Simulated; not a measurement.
Mo2N:

```
Mo N
1.0
    -2.10000    2.10000    4.00000
     2.10000   -2.10000    4.00000
     2.10000    2.10000   -4.00000
Mo N
4 2
Direct
  0.74200 0.74200 0.00000
  0.49200 0.99200 0.50000
  0.00800 0.50800 0.50000
  0.25800 0.25800 0.00000
  0.75000 0.25000 0.50000
  0.00000 0.00000 0.00000
```

Base run:

```yaml
Program: an electronic-structure code
Functional: r2SCAN
Potentials_or_basis: built-in PAW
Cutoff: 500 eV
Density_cutoff: 2000 eV
k_mesh: 9 × 9 × 9
Occupations: fermi-dirac, width 0.05 eV
Spin: no spin polarisation
Hubbard_terms: Mo d U = 3 eV
```

Its results: band gap on the k mesh none (metal or under the smearing width); pressure 8.4 GPa; largest force 0.788 eV/Å.

The run is repeated on the same cell with these changes: hubbard terms from Mo d U = 3 eV to none; hubbard projectors from ortho-atomic (the default) to none. What comes out?

Band gap on the k mesh none (metal or under the smearing width); pressure 7.7 GPa; largest force 0.524 eV/Å.

Caveats: the PAW data sets come from PBE, with cores solved anew for the run's functional, which leaves a small shift of forces and pressure; U without spin polarisation on a metal has little footing (some runs).

Not every run made on this cell is shown here.

Time and hardware: of two timed runs behind this (inputs of 6 atoms), the shorter took 31 s of wall time and the longer 56 s, on 2 threads of Arm Neoverse V1. Of these: r2SCAN band structure, 31 s. The hosts were shared with other jobs. The program was a development build.
